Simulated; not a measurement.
# ZrS3: the cell at several levels of theory

Cell and atoms of ZrS3 built on the database structure prototype are relaxed in turn with PBE-D3(BJ), r2SCAN+rVV10 and PBE-D4.

Program: an electronic-structure code. PAW datasets, plane waves, zero pressure. The values are computed, spin-unpolarised, and not measurements.

**1. The structure to begin with**

It is monoclinic, P2_1/m (No. 11); conventional cell a = 5.178 Å, b = 3.652 Å, c = 9.198 Å, β = 97.4°, 21.56 Å³ an atom. Around Zr lie 8 S at 2.61–2.74 Å; around S lie 1 S at 2.06 Å and 2 Zr at 2.62 Å; around S lie 4 Zr at 2.61–2.74 Å.

Coordinates:

```xyz
8
Lattice="5.1785 0.0000 0.0000 0.0000 3.6516 0.0000 -1.1882 0.0000 9.1208" Properties=species:S:1:pos:R:3 pbc="T T T"
Zr    0.7002    2.7387    5.9448
Zr    3.2901    0.9129    3.1760
S     4.3184    2.7387    1.6044
S    -0.3281    0.9129    7.5164
S     0.7004    0.9129    4.0789
S     3.2899    2.7387    5.0419
S     1.7315    0.9129    7.5138
S     2.2588    2.7387    1.6070
```

**2. Relaxation with PBE-D3(BJ)**

Contents of input.yaml:

```yaml
crystal:
  lattice:
    - [5.1784842734, 0.0, 0.0]
    - [0.0, 3.65162466, 0.0]
    - [-1.1882176588, 0.0, 9.120816197]
  atoms:
    - { symbol: Zr, position: [0.28475845, 0.75, 0.65178673] }
    - { symbol: Zr, position: [0.71524155, 0.25, 0.34821327] }
    - { symbol: S, position: [0.87426438, 0.75, 0.17590559] }
    - { symbol: S, position: [0.12573562, 0.25, 0.82409441] }
    - { symbol: S, position: [0.23786358, 0.25, 0.44720625] }
    - { symbol: S, position: [0.76213642, 0.75, 0.55279375] }
    - { symbol: S, position: [0.52338434, 0.25, 0.82381262] }
    - { symbol: S, position: [0.47661566, 0.75, 0.17618738] }
kpoints:
  mp_grid: { grid: [4, 6, 4] }
hamiltonian:
  xc: pbe
  dispersion: d3bj
scf:
  occupations: { method: fermi_dirac, width: 0.02 }
relax:
  f_tol: 0.005
  cell: {}
```

The run is started by

```console
> dft run input.yaml --threads 2 --pin off --max-ram 29491MiB --backend cpu --events-out ev --progress --plain --runs-dir out
```

What it wrote:

```text
Engine: dft, x86_64-unknown-linux-gnu
Pseudopotentials: kind: paw
Pseudopotential: Zr, paw, valence charge 12, recommended cutoff 420 eV (normal), Zr.paw
Pseudopotential: S, paw, valence charge 6, recommended cutoff 420 eV (normal), S.paw
Functional definition: PBE
  parameter kappa = 0.804
  parameter beta = 0.06672455060314922
  exchange = pbe_x(kappa = kappa, mu = beta*pi^2/3)
  correlation = pbe_c(beta = beta)
Crystal: 8 atoms, lattice volume = 172.474 Å³
Basis set: ecut = 420 eV, 3389 PW (Γ), exchange–correlation on 72×50×128 points (8 copies of the dense FFT grid, shifted against one another)
Bands: 38, of which v1, the nominal top of the filled ones, is band 30 counted from 1 (29 counted from 0)
Symmetry: 4 space group operations
Space group: P21/m (ITA 11), of the structure as read, at distance tolerance 5.6e-5 Å
k-points: 40 of 96
Non-local potential: Zr, projectors of the file, l = 0: 3, l = 1: 2, l = 2: 2, l = 3: 2
Non-local potential: S, projectors of the file, l = 0: 2, l = 1: 2, l = 2: 2
PAW form: soft (Blöchl's): semilocal exchange-correlation on the pseudo side does not see the compensation charge
PAW one-centre angular grid: Zr, 590 points (default); XC on 64 Gauss nodes
PAW one-centre angular grid: S, 110 points (default); XC on 64 Gauss nodes
Initial density: superposition of atomic densities (neutral atoms: chi_scale 0, normalization atom), corrected by the library's trained network
Initial wavefunctions: pseudopotential atomic-orbital guess
Functional: x = pbe(κ = 0.804, μ = 0.2195149727645171), c = pbe(β = 0.06672455060314922)
SCF iter   1: F=—  HF=-13792.637545 eV  |F-HF|=—  |Δ(HF+E_count)|=         —  Δρ=4.63e-3  dr2=8.92e-2  ethr=1.77e-3  ⟨swp⟩=6.2  Hψ=6627  notcnv=0
preconditioner: auto → Resta (q_TF=auto, 2.288 Å⁻¹)  ε∞=6.0  [insulator: Δε(μ)=1.126 eV  Ē_g=8.406 eV  σ=0.020 eV  W_gap=1.00  n_scr=40 (ndim 8)  ℏωp=18.8 eV  f_vac=0.023  D(μ)=0.00/eV (n_scr^D=0)  ε∞_Penn≈6.0]
SCF iter   2: F=—  HF=-13792.628542 eV  |F-HF|=—  |Δ(HF+E_count)|=   9.00e-3  Δρ=2.27e-3  dr2=1.03e-2  ethr=1.49e-4  ⟨swp⟩=2.1  Hψ=2062  notcnv=0  defer=99
SCF iter   3: F=—  HF=-13792.630253 eV  |F-HF|=—  |Δ(HF+E_count)|=   1.71e-3  Δρ=8.96e-4  dr2=1.71e-3  ethr=1.72e-5  ⟨swp⟩=2.4  Hψ=2364  notcnv=0  defer=99
SCF iter   4: F=—  HF=-13792.630711 eV  |F-HF|=—  |Δ(HF+E_count)|=   4.57e-4  Δρ=2.01e-4  dr2=1.21e-4  ethr=2.86e-6  ⟨swp⟩=2.0  Hψ=2074  notcnv=0  defer=99
SCF iter   5: F=—  HF=-13792.630745 eV  |F-HF|=—  |Δ(HF+E_count)|=   3.47e-5  Δρ=7.78e-5  dr2=1.27e-5  ethr=2.01e-7  ⟨swp⟩=2.0  Hψ=2086  notcnv=0  defer=99
SCF iter   6: F=—  HF=-13792.630592 eV  |F-HF|=—  |Δ(HF+E_count)|=   1.53e-4  Δρ=1.95e-5  dr2=9.34e-7  ethr=2.12e-8  ⟨swp⟩=2.0  Hψ=2221  notcnv=0  defer=99
SCF iter   7: F=-13792.630593 eV  HF=-13792.630593 eV  |F-HF|=7.44e-8  |Δ(HF+E_count)|=   1.23e-6  Δρ=4.67e-6  dr2=6.28e-8  ethr=1.67e-10  ⟨swp⟩=5.0  Hψ=5873  notcnv=0
SCF 1 converged in 7 iterations: F = -13792.630593 eV  dr2 = 6.28e-8
relax step   1: F+E_penalty+E_count = -13792.63059309 eV  Δ(F+E_penalty+E_count) = +0.000e0 eV  max|allowed force component| = 3.757e-1 eV/Å  Δτ_max = 0.0000 Å  P = -1.724 GPa  Ω = 172.474 Å³  (7 SCF iters, dr2 threshold 1.00e-7 eV, accepted)
Crystal: 8 atoms, lattice volume = 155.494 Å³
Basis set: ecut = 420 eV, 3033 PW (Γ), exchange–correlation on 72×50×128 points (8 copies of the dense FFT grid, shifted against one another)
Initial density: handed on by an earlier stage of this run
Initial wavefunctions: those handed on with the density
iter 1 solved again at ethr=1.90e-3 eV; its pass at ethr=3.10e-3 eV (dr2=1.14e0 eV) is discarded
SCF iter   1: F=—  HF=-13792.808595 eV  |F-HF|=—  |Δ(HF+E_count)|=         —  Δρ=1.22e-2  dr2=1.14e0  ethr=1.90e-3  ⟨swp⟩=1.2  Hψ=7941  notcnv=0
preconditioner: auto → Resta (q_TF=auto, 2.328 Å⁻¹)  ε∞=6.4  [insulator: Δε(μ)=0.574 eV  Ē_g=8.515 eV  σ=0.020 eV  W_gap=1.00  n_scr=34 (ndim 8)  ℏωp=19.8 eV  f_vac=0.001  D(μ)=0.00/eV (n_scr^D=0)  ε∞_Penn≈6.4]
SCF iter   2: F=—  HF=-13792.638673 eV  |F-HF|=—  |Δ(HF+E_count)|=   1.70e-1  Δρ=5.84e-3  dr2=6.66e-2  ethr=1.90e-3  ⟨swp⟩=2.5  Hψ=2320  notcnv=0
SCF iter   3: F=—  HF=-13792.624751 eV  |F-HF|=—  |Δ(HF+E_count)|=   1.39e-2  Δρ=2.62e-3  dr2=1.57e-2  ethr=1.11e-4  ⟨swp⟩=2.3  Hψ=2595  notcnv=0  defer=78
SCF iter   4: F=—  HF=-13792.622785 eV  |F-HF|=—  |Δ(HF+E_count)|=   1.97e-3  Δρ=6.59e-4  dr2=9.19e-4  ethr=2.62e-5  ⟨swp⟩=2.0  Hψ=2334  notcnv=0  defer=78
SCF iter   5: F=—  HF=-13792.623115 eV  |F-HF|=—  |Δ(HF+E_count)|=   3.29e-4  Δρ=1.87e-4  dr2=8.13e-5  ethr=1.53e-6  ⟨swp⟩=2.0  Hψ=2271  notcnv=0  defer=78
SCF iter   6: F=—  HF=-13792.623054 eV  |F-HF|=—  |Δ(HF+E_count)|=   6.09e-5  Δρ=5.72e-5  dr2=7.03e-6  ethr=1.35e-7  ⟨swp⟩=2.0  Hψ=2156  notcnv=0  defer=78
SCF iter   7: F=-13792.623064 eV  HF=-13792.623064 eV  |F-HF|=3.17e-7  |Δ(HF+E_count)|=   1.01e-5  Δρ=1.13e-5  dr2=2.45e-7  ethr=1.33e-9  ⟨swp⟩=5.0  Hψ=5533  notcnv=0
SCF 2 converged in 7 iterations: F = -13792.623064 eV  dr2 = 2.45e-7
relax step   2: F+E_penalty+E_count = -13792.62306407 eV  Δ(F+E_penalty+E_count) = +7.529e-3 eV  max|allowed force component| = 3.092e-1 eV/Å  Δτ_max = 0.1419 Å  P = +2.347 GPa  Ω = 155.494 Å³  energy of the carried Pulay correction = +1.550e-3 eV  (7 SCF iters, dr2 threshold 8.00e-7 eV, rejected (line search))
Crystal: 8 atoms, lattice volume = 164.989 Å³
Basis set: ecut = 420 eV, 3215 PW (Γ), exchange–correlation on 72×50×128 points (8 copies of the dense FFT grid, shifted against one another)
iter 1 solved again at ethr=6.59e-4 eV; its pass at ethr=3.10e-3 eV (dr2=3.95e-1 eV) is discarded
SCF iter   1: F=—  HF=-13792.766763 eV  |F-HF|=—  |Δ(HF+E_count)|=         —  Δρ=7.31e-3  dr2=3.85e-1  ethr=6.59e-4  ⟨swp⟩=1.2  Hψ=7976  notcnv=0
preconditioner: auto → Resta (q_TF=auto, 2.305 Å⁻¹)  ε∞=6.0  [insulator: Δε(μ)=1.064 eV  Ē_g=8.556 eV  σ=0.020 eV  W_gap=1.00  n_scr=40 (ndim 8)  ℏωp=19.2 eV  f_vac=0.017  D(μ)=0.00/eV (n_scr^D=0)  ε∞_Penn≈6.0]
SCF iter   2: F=—  HF=-13792.703899 eV  |F-HF|=—  |Δ(HF+E_count)|=   6.29e-2  Δρ=3.47e-3  dr2=3.06e-2  ethr=6.42e-4  ⟨swp⟩=2.5  Hψ=2348  notcnv=0
SCF iter   3: F=—  HF=-13792.697674 eV  |F-HF|=—  |Δ(HF+E_count)|=   6.23e-3  Δρ=1.45e-3  dr2=6.12e-3  ethr=5.10e-5  ⟨swp⟩=2.0  Hψ=2433  notcnv=0
SCF iter   4: F=—  HF=-13792.697243 eV  |F-HF|=—  |Δ(HF+E_count)|=   4.30e-4  Δρ=4.32e-4  dr2=4.59e-4  ethr=1.02e-5  ⟨swp⟩=2.0  Hψ=2199  notcnv=0
SCF iter   5: F=—  HF=-13792.697440 eV  |F-HF|=—  |Δ(HF+E_count)|=   1.97e-4  Δρ=1.30e-4  dr2=4.54e-5  ethr=7.65e-7  ⟨swp⟩=2.0  Hψ=2372  notcnv=0
SCF iter   6: F=—  HF=-13792.697509 eV  |F-HF|=—  |Δ(HF+E_count)|=   6.98e-5  Δρ=4.04e-5  dr2=4.40e-6  ethr=7.57e-8  ⟨swp⟩=2.0  Hψ=2217  notcnv=0
SCF iter   7: F=—  HF=-13792.697514 eV  |F-HF|=—  |Δ(HF+E_count)|=   4.76e-6  Δρ=8.11e-6  dr2=1.54e-7  ethr=7.34e-9  ⟨swp⟩=2.0  Hψ=2352  notcnv=0
SCF iter   8: F=—  HF=-13792.697515 eV  |F-HF|=—  |Δ(HF+E_count)|=   2.42e-7  Δρ=1.75e-6  dr2=8.23e-9  ethr=2.56e-10  ⟨swp⟩=2.0  Hψ=2354  notcnv=0
SCF iter   9: F=—  HF=-13792.697515 eV  |F-HF|=—  |Δ(HF+E_count)|=   7.53e-9  Δρ=5.96e-7  dr2=7.13e-10  ethr=1.37e-11  ⟨swp⟩=2.0  Hψ=2316  notcnv=0
SCF iter  10: F=—  HF=-13792.697515 eV  |F-HF|=—  |Δ(HF+E_count)|=  4.93e-10  Δρ=2.29e-7  dr2=1.80e-10  ethr=1.00e-12  ⟨swp⟩=5.0  Hψ=5593  notcnv=0
SCF iter  11: F=-13792.697515 eV  HF=-13792.697515 eV  |F-HF|=3.64e-12  |Δ(HF+E_count)|=  1.27e-11  Δρ=5.53e-8  dr2=7.44e-12  ethr=1.00e-12  ⟨swp⟩=4.1  Hψ=4860  notcnv=0
SCF 3 converged in 11 iterations: F = -13792.697515 eV  dr2 = 7.44e-12
relax step   3: F+E_penalty+E_count = -13792.69751451 eV  Δ(F+E_penalty+E_count) = -6.692e-2 eV  max|allowed force component| = 1.198e-1 eV/Å  Δτ_max = 0.0543 Å  P = -0.153 GPa  Ω = 164.989 Å³  energy of the carried Pulay correction = +6.642e-4 eV  (11 SCF iters, accepted)
Crystal: 8 atoms, lattice volume = 162.353 Å³
Basis set: ecut = 420 eV, 3145 PW (Γ), exchange–correlation on 72×50×128 points (8 copies of the dense FFT grid, shifted against one another)
iter 1 solved again at ethr=4.01e-5 eV; its pass at ethr=3.10e-3 eV (dr2=2.40e-2 eV) is discarded
SCF iter   1: F=—  HF=-13792.710508 eV  |F-HF|=—  |Δ(HF+E_count)|=         —  Δρ=3.56e-3  dr2=2.46e-2  ethr=4.01e-5  ⟨swp⟩=1.8  Hψ=7718  notcnv=0
preconditioner: auto → Resta (q_TF=auto, 2.311 Å⁻¹)  ε∞=6.2  [insulator: Δε(μ)=1.046 eV  Ē_g=8.494 eV  σ=0.020 eV  W_gap=1.00  n_scr=38 (ndim 8)  ℏωp=19.3 eV  f_vac=0.006  D(μ)=0.00/eV (n_scr^D=0)  ε∞_Penn≈6.2]
SCF iter   2: F=—  HF=-13792.705807 eV  |F-HF|=—  |Δ(HF+E_count)|=   4.70e-3  Δρ=1.84e-3  dr2=4.35e-3  ethr=4.01e-5  ⟨swp⟩=2.0  Hψ=2413  notcnv=0
SCF iter   3: F=—  HF=-13792.705076 eV  |F-HF|=—  |Δ(HF+E_count)|=   7.32e-4  Δρ=4.53e-4  dr2=5.28e-4  ethr=7.25e-6  ⟨swp⟩=2.0  Hψ=2167  notcnv=0
SCF iter   4: F=—  HF=-13792.704955 eV  |F-HF|=—  |Δ(HF+E_count)|=   1.20e-4  Δρ=1.51e-4  dr2=4.26e-5  ethr=8.79e-7  ⟨swp⟩=2.0  Hψ=2054  notcnv=0
SCF iter   5: F=—  HF=-13792.704974 eV  |F-HF|=—  |Δ(HF+E_count)|=   1.90e-5  Δρ=3.54e-5  dr2=3.29e-6  ethr=7.10e-8  ⟨swp⟩=2.0  Hψ=2332  notcnv=0
SCF iter   6: F=-13792.704977 eV  HF=-13792.704977 eV  |F-HF|=3.88e-8  |Δ(HF+E_count)|=   2.37e-6  Δρ=1.30e-5  dr2=4.71e-7  ethr=1.33e-9  ⟨swp⟩=4.4  Hψ=4998  notcnv=0
SCF 4 converged in 6 iterations: F = -13792.704977 eV  dr2 = 4.71e-7
relax step   4: F+E_penalty+E_count = -13792.70497677 eV  Δ(F+E_penalty+E_count) = -7.462e-3 eV  max|allowed force component| = 8.021e-2 eV/Å  Δτ_max = 0.0571 Å  P = -0.004 GPa  Ω = 162.353 Å³  energy of the carried Pulay correction = +9.051e-4 eV  (6 SCF iters, dr2 threshold 8.00e-7 eV, accepted)
Basis set: ecut = 420 eV, 3149 PW (Γ), exchange–correlation on 72×50×128 points (8 copies of the dense FFT grid, shifted against one another)
iter 1 solved again at ethr=1.26e-6 eV; its pass at ethr=3.10e-3 eV (dr2=7.57e-4 eV) is discarded
SCF iter   1: F=—  HF=-13792.705905 eV  |F-HF|=—  |Δ(HF+E_count)|=         —  Δρ=6.61e-4  dr2=7.44e-4  ethr=1.26e-6  ⟨swp⟩=2.8  Hψ=7014  notcnv=0
preconditioner: auto → Resta (q_TF=auto, 2.311 Å⁻¹)  ε∞=6.2  [insulator: Δε(μ)=1.051 eV  Ē_g=8.503 eV  σ=0.020 eV  W_gap=1.00  n_scr=38 (ndim 8)  ℏωp=19.3 eV  f_vac=0.007  D(μ)=0.00/eV (n_scr^D=0)  ε∞_Penn≈6.2]
SCF iter   2: F=—  HF=-13792.705784 eV  |F-HF|=—  |Δ(HF+E_count)|=   1.21e-4  Δρ=3.19e-4  dr2=1.13e-4  ethr=1.24e-6  ⟨swp⟩=2.4  Hψ=2005  notcnv=0
SCF iter   3: F=—  HF=-13792.705644 eV  |F-HF|=—  |Δ(HF+E_count)|=   1.40e-4  Δρ=6.76e-5  dr2=5.78e-6  ethr=1.88e-7  ⟨swp⟩=2.7  Hψ=2392  notcnv=0
SCF iter   4: F=-13792.705644 eV  HF=-13792.705644 eV  |F-HF|=5.80e-8  |Δ(HF+E_count)|=   1.01e-7  Δρ=1.20e-5  dr2=2.37e-7  ethr=6.70e-10  ⟨swp⟩=3.3  Hψ=6379  notcnv=0
SCF 5 converged in 4 iterations: F = -13792.705644 eV  dr2 = 2.37e-7
relax step   5: F+E_penalty+E_count = -13792.70564396 eV  Δ(F+E_penalty+E_count) = -6.672e-4 eV  max|allowed force component| = 1.439e-2 eV/Å  Δτ_max = 0.0072 Å  P = -0.052 GPa  Ω = 162.353 Å³  energy of the carried Pulay correction = +9.051e-4 eV  (4 SCF iters, dr2 threshold 4.02e-7 eV, accepted)
Crystal: 8 atoms, lattice volume = 162.335 Å³
iter 1 solved again at ethr=3.18e-8 eV; its pass at ethr=3.10e-3 eV (dr2=1.91e-5 eV) is discarded
SCF iter   1: F=—  HF=-13792.705816 eV  |F-HF|=—  |Δ(HF+E_count)|=         —  Δρ=1.11e-4  dr2=1.93e-5  ethr=3.18e-8  ⟨swp⟩=2.8  Hψ=7378  notcnv=0
preconditioner: auto → Resta (q_TF=auto, 2.311 Å⁻¹)  ε∞=6.2  [insulator: Δε(μ)=1.048 eV  Ē_g=8.504 eV  σ=0.020 eV  W_gap=1.00  n_scr=38 (ndim 8)  ℏωp=19.3 eV  f_vac=0.007  D(μ)=0.00/eV (n_scr^D=0)  ε∞_Penn≈6.2]
SCF iter   2: F=—  HF=-13792.705690 eV  |F-HF|=—  |Δ(HF+E_count)|=   1.27e-4  Δρ=5.45e-5  dr2=3.22e-6  ethr=3.18e-8  ⟨swp⟩=2.1  Hψ=1951  notcnv=0
SCF iter   3: F=—  HF=-13792.705688 eV  |F-HF|=—  |Δ(HF+E_count)|=   1.44e-6  Δρ=1.53e-5  dr2=3.79e-7  ethr=5.37e-9  ⟨swp⟩=2.5  Hψ=2258  notcnv=0
SCF iter   4: F=—  HF=-13792.705688 eV  |F-HF|=—  |Δ(HF+E_count)|=   2.86e-8  Δρ=3.49e-6  dr2=3.54e-8  ethr=6.31e-10  ⟨swp⟩=2.2  Hψ=2152  notcnv=0
SCF iter   5: F=-13792.705688 eV  HF=-13792.705688 eV  |F-HF|=1.80e-9  |Δ(HF+E_count)|=   3.01e-9  Δρ=1.58e-6  dr2=4.10e-9  ethr=2.16e-11  ⟨swp⟩=4.0  Hψ=4806  notcnv=0
SCF 6 converged in 5 iterations: F = -13792.705688 eV  dr2 = 4.10e-9
relax step   6: F+E_penalty+E_count = -13792.70568808 eV  Δ(F+E_penalty+E_count) = -4.411e-5 eV  max|allowed force component| = 8.984e-4 eV/Å  Δτ_max = 0.0020 Å  P = +0.000 GPa  Ω = 162.335 Å³  energy of the carried Pulay correction = +9.068e-4 eV  (5 SCF iters, dr2 threshold 1.29e-8 eV, accepted)
Basis set: ecut = 420 eV, 3149 PW (Γ), exchange–correlation on 72×50×120 points (8 copies of the dense FFT grid, shifted against one another)
Initial wavefunctions: pseudopotential atomic-orbital guess (no wavefunctions were taken with the density)
iter 1 solved again at ethr=1.01e-7 eV; its pass at ethr=3.10e-3 eV (dr2=6.08e-5 eV) is discarded
SCF iter   1: F=—  HF=-13792.704921 eV  |F-HF|=—  |Δ(HF+E_count)|=         —  Δρ=4.44e-5  dr2=3.58e-7  ethr=1.01e-7  ⟨swp⟩=3.0  Hψ=11197  notcnv=0
preconditioner: auto → Resta (q_TF=auto, 2.311 Å⁻¹)  ε∞=6.2  [insulator: Δε(μ)=1.049 eV  Ē_g=8.505 eV  σ=0.020 eV  W_gap=1.00  n_scr=38 (ndim 8)  ℏωp=19.3 eV  f_vac=0.007  D(μ)=0.00/eV (n_scr^D=0)  ε∞_Penn≈6.2]
SCF iter   2: F=—  HF=-13792.704922 eV  |F-HF|=—  |Δ(HF+E_count)|=   1.57e-6  Δρ=2.32e-5  dr2=9.39e-8  ethr=5.97e-10  ⟨swp⟩=2.0  Hψ=2590  notcnv=0
SCF iter   3: F=—  HF=-13792.704923 eV  |F-HF|=—  |Δ(HF+E_count)|=   3.48e-7  Δρ=1.58e-6  dr2=2.32e-9  ethr=1.57e-10  ⟨swp⟩=2.0  Hψ=2714  notcnv=0
SCF iter   4: F=—  HF=-13792.704923 eV  |F-HF|=—  |Δ(HF+E_count)|=  7.40e-10  Δρ=5.23e-7  dr2=2.43e-10  ethr=3.86e-12  ⟨swp⟩=2.0  Hψ=2069  notcnv=0
SCF iter   5: F=-13792.704923 eV  HF=-13792.704923 eV  |F-HF|=3.82e-11  |Δ(HF+E_count)|=  8.55e-11  Δρ=1.42e-7  dr2=6.36e-11  ethr=1.00e-12  ⟨swp⟩=4.4  Hψ=4983  notcnv=0
SCF 7 converged in 5 iterations: F = -13792.704923 eV  dr2 = 6.36e-11
relax step   7: F+E_penalty+E_count = -13792.70492251 eV  Δ(F+E_penalty+E_count) = +7.656e-4 eV  max|allowed force component| = 9.022e-4 eV/Å  Δτ_max = 0.0000 Å  P = -0.002 GPa  Ω = 162.335 Å³  stress off target by 4.51e-3 GPa  SCF on the basis re-selected at this cell (its energy is not comparable with the rows above)  (5 SCF iters)
basis re-selected at this cell: Δ(F+E_penalty+E_count) = +7.656e-4 eV, ΔP = -0.003 GPa vs the last step (what re-selecting the basis moved, of the pressure what is left beyond the Pulay correction that the steps carried, after the strain that the cell walked since its last selection, with what the two solves' SCF thresholds leave and, on support functions, any second-order correction that the steps lacked; it is no measure of the basis error at this ecutwfc). The dense FFT grid was sized anew with the basis: this SCF ran on 36×25×60 points, the steps before it on 36×25×64, so part of this shift can come from that change (see relax.cell in the input reference). This SCF's stress stands 4.51e-3 GPa from its target on what of the cell is left free (relax.cell.stress_tol is 5.00e-2 GPa) and its largest allowed force component is 9.02e-4 eV/Å (relax.f_tol is 5.00e-3 eV/Å): within both
SCF converged after 5 iterations
Free energy (F): -13792.704923 eV
Harris-Foulkes:  -13792.704923 eV  (|F-HF|=3.82e-11)
Internal energy: -13792.704923 eV  (E = F + TS)
E sigma→0 (E₀):  -13792.704923 eV
Fermi energy:    8.356845 eV
--- Per-component energies (eV) ---
  E_band       = -277.452344
  E_kinetic    = 1312.202401
  E_local      = -2846.100158  (includes V_loc(G=0)·N_el)
  E_nonlocal   = 327.967173
  E_hartree    = 1014.449676
  E_xc         = -909.930649
  E_vxc        = -911.684693  (∫ρ·V_xc dr)
  E_paw        = -9508.557458  (= ΣΔE_a)
  E_vpaw       = -188.736735  (= ΣTr[D̂ρ^β])
  E_aug_tail   = 0.000057  (compensation charges beyond the density's cutoff)
  E_ewald      = -3179.789469
  E_disp       = -2.946496  (pairwise vdW)
  E_smearing   = -0.000000  (= −TS)
  E_closure    = -0.000000  (closes the sum)
  Σ components = -13792.704923   (vs F -13792.704923, Δ=0.00e0)
--- Forces (eV/Å), atoms counted from 1 ---
  atom   1  Zr    -0.00070523     0.00000000     0.00063827
  atom   2  Zr     0.00070523     0.00000000    -0.00063827
  atom   3  S      0.00011246     0.00000000     0.00049289
  atom   4  S     -0.00011246     0.00000000    -0.00049289
  atom   5  S     -0.00090222     0.00000000    -0.00058977
  atom   6  S      0.00090222     0.00000000     0.00058977
  atom   7  S      0.00066409     0.00000000    -0.00043501
  atom   8  S     -0.00066409     0.00000000     0.00043501
  max |Σ_I F_I| component: 2.17e-19 eV/Å
--- Stress (GPa, compression-positive) ---
       -0.000175       0.000000       0.000231
        0.000000      -0.002537       0.000000
        0.000231       0.000000      -0.004499
  P = ⅓ Tr σ = -0.0024 GPa (-0.024 kbar)
--- Relaxed structure (6 steps of the walk, 5 accepted, 1 SCFs on fresh bases) ---
  F+E_penalty+E_count = -13792.70492251 eV   max|allowed force component| = 9.022e-4 eV/Å   (the final SCF, on the basis selected at the relaxed cell)
  cell:  # Å, volume = 162.3349 Å³
    - [5.093453059909847, 3.583430430125716e-34, 0.022083256000742544]
    - [2.5268673679779513e-34, 3.6106282840141906, -2.5268673679779513e-34]
    - [-1.1298119762751242, -7.133690800960069e-34, 8.822176591978987]
  atoms:
    - { symbol: Zr, position: [0.2833485070913456, 0.7500000000000001, 0.6562232898622755] }
    - { symbol: Zr, position: [0.7166514929086544, 0.25, 0.34377671013772443] }
    - { symbol: S, position: [0.8786793515540419, 0.7500000000000001, 0.16439452190022721] }
    - { symbol: S, position: [0.12132064844595793, 0.25, 0.835605478099773] }
    - { symbol: S, position: [0.23767370830684292, 0.25, 0.4440269834391355] }
    - { symbol: S, position: [0.7623262916931574, 0.7500000000000001, 0.5559730165608646] }
    - { symbol: S, position: [0.5290910548307143, 0.25, 0.8305632230840156] }
    - { symbol: S, position: [0.4709089451692859, 0.7500000000000001, 0.16943677691598458] }
```

Wall time 34 s (2 threads of AMD EPYC 7R13 (Zen 3), shared host); peak memory 0.7 GiB.

The steps:

| step | energy change (meV/atom) | largest force (eV/Å) | pressure (GPa) | volume (Å³/atom) |
| --- | --- | --- | --- | --- |
| 1 | 0.0 | 0.3757 | -1.72 | 21.559 |
| 2* | 0.9 | 0.3092 | 2.35 | 19.437 |
| 3 | -8.4 | 0.1198 | -0.15 | 20.624 |
| 4 | -9.3 | 0.0802 | 0.00 | 20.294 |
| 5 | -9.4 | 0.0144 | -0.05 | 20.294 |
| 6 | -9.4 | 0.0009 | 0.00 | 20.292 |
| 7 | -9.3 | 0.0009 | 0.00 | 20.292 |

A star marks a trial step that the optimiser took back.

Step 7 solves the same cell on a plane-wave basis chosen anew, so the energy can jump there without a move.

The table lists every geometry solved, with passes on a fresh basis, whose energies don't compare exactly with the rows above.

|  | before | after | change |
| --- | --- | --- | --- |
| a (Å) | 5.178 | 5.094 | -1.64 % |
| b (Å) | 3.652 | 3.611 | -1.12 % |
| c (Å) | 9.198 | 8.894 | -3.30 % |
| β (°) | 97.422 | 97.049 | -0.38 % |
| volume (Å³/atom) | 21.559 | 20.292 | -5.88 % |
| shortest distance (Å) | 2.060 | 2.083 | +1.14 % |
| space group | P2_1/m | P2_1/m | same |

(Continued in part 2 of 3.)
